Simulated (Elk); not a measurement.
Deep levels in Se

```yaml
crystal:
  lattice:
    - [1.39427, -4.03900, 0.00000]
    - [1.39427, 4.03900, 0.00000]
    - [0.00000, 0.00000, 4.61343]
  atoms:
    - { symbol: Se, position: [0.93566, 0.06434, 0.75000] }
    - { symbol: Se, position: [0.06434, 0.93566, 0.25000] }
```

Atom numbers follow the list: Se1, Se2.

Structure from Materials Project entry mp-1009757 (possibly hypothetical), not relaxed further.

These are results of DFT, PBE, all-electron APW+lo, Dirac cores, scalar-relativistic bands (Elk 11.2.3 with local patches), not measurements.

Sampling and basis: a Γ-centred 11×11×6 k mesh, Fermi–Dirac smearing of 0.0816 eV, R·Kmax = 8 on the mean sphere radius, lmax = 10, no spin polarisation; no run of a second program bears this one out, and levels, gaps and moments can depend on Elk's basis and start.

Levels are Kohn–Sham eigenvalues in eV below the Fermi level. Cores are solved by the Dirac equation on point nuclei, without Breit or QED terms; the bands are scalar-relativistic. These are initial-state values: measured binding energies are usually larger (except deep s levels of the heaviest atoms), while splittings and shifts carry over better.

Q: List the core levels of Se1.

A: 1s 12496.3, 2s 1601.67, 2p1/2 1436.34, 2p3/2 1394.58, 3s 208.60, 3p1/2 152.07, 3p3/2 146.20.

Q: What are the spin–orbit splittings of the core shells of Se1?

A: 2p 41.8 eV, 3p 5.9 eV.

Shifts from these values (positive: deeper below the Fermi level) under changes of the run:

```tsv
change	Se1 1s (eV)	Se1 3p3/2 (eV)
volume scaled by 1.06	-0.07	-0.09
functional AM05	?	?
volume scaled by 0.9405	+0.08	+0.10
volume scaled by 1.03	-0.04	-0.05
```

Q: Give the missing entry: row "functional AM05", column "Se1 3p3/2 (eV)".

A: -0.32.

Q: What belongs in the row "functional AM05", column "Se1 1s (eV)"?

A: -19.89.

Run times: 5 timed runs behind this (inputs of 2 atoms) needed 2 to 3.2 min of wall time each (median 2.7 min), on one thread of Arm Neoverse N1 (where recorded). Some hosts were shared, so the times are rough.
